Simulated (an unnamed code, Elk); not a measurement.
**ZnNi: levels with and without spin–orbit coupling**

```
Zn Ni
1.0
     2.88913    0.00000    0.00000
     0.00000    2.88913    0.00000
     0.00000    0.00000    2.88913
Zn Ni
1 1
Direct
  0.50000 0.50000 0.50000
  0.00000 0.00000 0.00000
```

Atoms are numbered in the order listed.

The cell is the one relaxed in the Materials Project (mp-1486), not relaxed further here; entries there can be hypothetical.

Spin polarisation is left out, and whether a magnetic state lies lower isn't shown here.

All numbers are computed: DFT, PBE, all-electron APW+lo, Dirac cores, scalar-relativistic bands (Elk 11.2.3 with local patches); DFT, PBE, all-electron APW+lo, Dirac cores, scalar-relativistic bands with second-variational spin-orbit coupling (Elk 11.2.3 with local patches).

Numerical set-up: a Γ-centred 11×11×11 k mesh, Fermi–Dirac smearing of 0.0272 eV, R·Kmax = 8 on the mean sphere radius, lmax = 10, no spin polarisation; the unnamed code's LAPW agrees with Elk's plain run of this crystal in finding no gap (where the two part, Elk's levels and gaps are left out).

Levels between -8 and 5 eV, each run counted from its own valence-band top where it has a gap, else its Fermi level. Scalar levels are listed once for both spins; with the coupling every spinor state is counted. Levels near the edges of the range can cross them.

Question: At Γ (0.000, 0.000, 0.000) the scalar-relativistic levels are -7.51 (×2), -6.72 (×3), -2.13 (×2), -0.89 (×3). What are they with spin–orbit coupling?

Answer: -7.55 (×4), -6.76 (×4), -6.58 (×2), -2.15 (×4), -0.94 (×4), -0.80 (×2).

Question: At X (0.000, 0.500, 0.000) the scalar-relativistic levels are -7.55, -7.26, -6.90 (×2), -6.63, -5.56, -4.66, -2.25, -1.66 (×2), -0.98, -0.12. What are they with spin–orbit coupling?

Answer: -7.58 (×2), -7.32 (×2), -6.96 (×2), -6.83 (×2), -6.58 (×2), -5.57 (×2), -4.66 (×2), -2.27 (×2), -1.72 (×2), -1.62 (×2), -0.97 (×2), -0.12 (×2).

Question: At R (0.500, 0.500, 0.500) the scalar-relativistic levels are -7.36 (×3), -6.38 (×2), -3.18 (×3), -0.55 (×2), 4.75. What are they with spin–orbit coupling?

Answer: -7.46 (×4), -7.25 (×2), -6.36 (×4), -3.20 (×4), -3.15 (×2), -0.56 (×4), 4.74 (×2).

Wall-clock times with 2 atoms in the input: unnamed code, 21 s on one thread of AMD EPYC 7R43 (Zen 3). The times give a sense of scale. Some hosts were shared, so the times are rough. The unnamed code was a development build.
